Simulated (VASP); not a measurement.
# NiH: single point with r2SCAN+D4+U

Crystal: NiH.

```
CELL_PARAMETERS angstrom
0.00000 1.83867 1.83867
1.83867 0.00000 1.83867
1.83867 1.83867 0.00000
ATOMIC_POSITIONS crystal
Ni 0.00000 0.00000 0.00000
H 0.50000 0.50000 0.50000
```

The cell comes from a database or a generator and needn't be the stable form of this composition.

* Program: VASP 6.6.1
* Task: single point
* Functional: r2SCAN
* Dispersion: D4
* Potentials or basis: VASP PAW PBE potentials, release 64 (Ni, H)
* Cutoff: 520 eV
* k mesh: 12 × 12 × 12
* Occupations: methfessel-paxton, width 0.1 eV
* Spin: collinear spin, typed start
* Starting moments: [1.0, 0.0] μB
* Hubbard terms: Ni d U = 5.0 eV

The pressure is -15.4 GPa. The band gap on the k mesh is none (metal or under the smearing width) and the net moment is 0.00 μB per cell. The valence electrons inside the program's atomic spheres are Ni 9.65; H 0.53 and the dispersion energy per atom is -0.103 eV.

Levels at points of the mesh, in eV from the Fermi level:
Spin up:
```
           k point  band 4  band 5  band 6  band 7  band 8  band 9
(0.00, 0.00, 0.00)   -2.53   -1.31   -1.31   16.66   23.30   23.30
(0.50, 0.00, 0.00)   -2.59   -0.77   -0.77    4.46   14.54   22.39
(0.50, 0.50, 0.00)   -0.67   -0.65    1.67    4.12   12.70   12.70
```
Spin down:
```tsv
k point	band 3	band 4	band 5	band 6	band 7	band 8	band 9	band 10
(0.00, 0.00, 0.00)	-2.53	-2.53	-1.31	-1.31	16.66	23.30	23.30	23.30
(0.50, 0.00, 0.00)	-2.59	-2.59	-0.77	-0.77	4.46	14.54	22.39	22.39
(0.50, 0.50, 0.00)	-0.67	-0.67	-0.65	1.67	4.12	12.70	12.70	16.27
```

Eigenvalues of the final occupation matrices:
```
    site  spin  trace               eigenvalues
site 1 d     1   4.41  0.85 0.85 0.90 0.90 0.90
site 1 d     2   4.41  0.85 0.85 0.90 0.90 0.90
```

Run time: 110 s on 1 thread of AMD EPYC 7R13 Processor (Zen 3), on a shared host, peak memory 0.12 GiB.

Caveat: the PAW data sets were made with another functional, which shifts forces and pressure a little; pairwise dispersion overbinds metals, which lowers pressure and volume; the U is typed as a test and isn't derived for this compound. The state reached can hang on the start; a lower one may exist.
